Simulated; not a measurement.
What does this script print? It uses the DFT code, driven from Python.

`mgzno2.py`
```python
"""Where the band-edge states of MgZnO2 lie."""

from dataclasses import dataclass
import itertools
import logging
import sys

import dft as az
import numpy as np

logging.basicConfig(stream=sys.stdout, format="[%(levelname)s] %(message)s")
log = logging.getLogger("mgzno2")
log.setLevel(logging.INFO)


@dataclass
class Settings:
    xc: str = "lda"
    ecut: int = 450
    mesh: tuple[int, ...] = (7, 7, 7)
    filling: str = "fixed"


opts = Settings()


def main() -> None:
    cell = (
        az.Lattice.of([1.52181, 0.87862, 4.94647], [-1.52181, 0.87862, 4.94647], [0.0, -1.75724, 4.94647])
        .atom("Mg", [0.0, 0.0, 0.0])
        .atom("Zn", [0.5, 0.5, 0.5])
        .atom("O", [0.25291, 0.25291, 0.25291])
        .atom("O", [0.74709, 0.74709, 0.74709])
    )

    calc = cell.calculation()
    calc = calc.functional(opts.xc).basis(opts.ecut)
    calc = calc.kpoints(*opts.mesh)
    calc = calc.occupations(opts.filling)
    calc = calc.band_densities([("v1", "v1"), ("c1", "c1")])
    outcome = calc.run()
    data = outcome.report
    # share of each window within a sphere about each atom, summed on the grid
    cell = np.asarray(outcome.lattice.cell_ang)
    for names, window in zip([("v1", "v1"), ("c1", "c1")], outcome.band_densities().windows):
        density = window.outcome.density
        rho = density.channels[0].density_e_per_ang3
        axes = density.fft_grid_basis @ cell
        points = np.stack(np.meshgrid(*(np.arange(n) / n for n in rho.shape), indexing="ij"), axis=-1)
        print("bands", names, "electrons", np.round(window.outcome.n_electrons, 3), "peak", round(float(rho.max()), 3), "e/A^3")
        for index, site in enumerate(outcome.lattice.sites):
            offset = points - np.asarray(site.position_ang) @ np.linalg.inv(axes)
            offset -= np.round(offset)
            distance = np.min([np.linalg.norm((offset + image) @ axes, axis=-1) for image in itertools.product((-1, 0, 1), repeat=3)], axis=0)
            log.info(f"   {index} {site.symbol:2s} {100 * rho[distance < 1.2].sum() / rho.sum():5.1f} % within 1.2 A")


if __name__ == "__main__":
    main()
```

Running `python mgzno2.py` prints:
```text
bands ('v1', 'v1') electrons [2.] peak 1.743 e/A^3
[INFO]    0 Mg   3.6 % within 1.2 A
[INFO]    1 Zn  17.0 % within 1.2 A
[INFO]    2 O   38.7 % within 1.2 A
[INFO]    3 O   38.7 % within 1.2 A
bands ('c1', 'c1') electrons [2.] peak 0.954 e/A^3
[INFO]    0 Mg   6.0 % within 1.2 A
[INFO]    1 Zn  34.5 % within 1.2 A
[INFO]    2 O   21.8 % within 1.2 A
[INFO]    3 O   21.8 % within 1.2 A
```

This cell is a computed structure, which may not be the phase found in nature. The windows are summed over all k-points with every state counted as full, the empty ones too; where a window cuts a degenerate level its bands share the weight. Values near the nuclei depend on the potentials. Spheres that overlap count density twice, so shares are no populations. Timing: 2.5 s on 1 thread of Arm Neoverse V2, on a shared host, peak memory 0.39 GiB.

(Lines on the test bed's own set-up are left out of the output.)
